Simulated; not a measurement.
## TlI: from a migration barrier to a jump rate

Theory: DFT PBE+D3(BJ), scalar-relativistic, plane waves, PAW. Settings: plane waves to 420 eV, k-mesh 4×4×2 (Γ-centred), Gaussian smearing 0.05 eV. Spin–orbit coupling is left out, which can shift energies with elements as heavy as these. No spin polarisation.

In a supercell of 24 sites an atom of I jumps into a neighbouring I vacancy, a = 4.20 Å from site to site in the perfect crystal, with a cell charge of +1 (uniform background, no finite-size correction). The half-way point, relaxed in its symmetry, lies 0.232 eV above the relaxed vacancy. Take it as the barrier; the order of the saddle wasn't checked, and the cell is small.

Task: With an assumed attempt frequency of 10¹³ s⁻¹, how often does the jump happen, and how fast does the vacancy diffuse?

Result: Transition-state theory gives Γ = ν exp(−E/k_BT), and one such jump direction contributes Γa²/6 to the vacancy's diffusion coefficient averaged over directions:

| T (K) | E/k_BT | Γ (1/s) | Γa²/6 (cm²/s) |
| --- | --- | --- | --- |
| 300 | 9.0 | 1.3 × 10^9 | 3.7 × 10^-7 |
| 600 | 4.5 | 1.1 × 10^11 | 3.3 × 10^-5 |
| 1000 | 2.7 | 6.8 × 10^11 | 2.0 × 10^-4 |
| 1500 | 1.8 | 1.7 × 10^12 | 4.9 × 10^-4 |

The rate reaches one jump a second at T = E/(k_B ln 10¹³) = 90 K. The number of equivalent jumps multiplies D if they link up through the crystal; a hop between two sites alone gives no long-range diffusion, which then waits on a higher barrier. In either case the atoms' own diffusion carries the vacancy concentration and a correlation factor besides. Rows above the melting point are formal, and so are rows where E/k_BT falls under about 3, since the theory needs rare jumps.

Task: How much does an error of 0.1 eV in the barrier matter?

Result: It multiplies the rate by exp(0.1 eV/k_BT): 48 at 300 K and 3.2 at 1000 K, more than the usual doubt about ν at low temperature.

Cost: 2 runs of about 58 core-minutes in all, on Arm Neoverse V1 (shared hosts).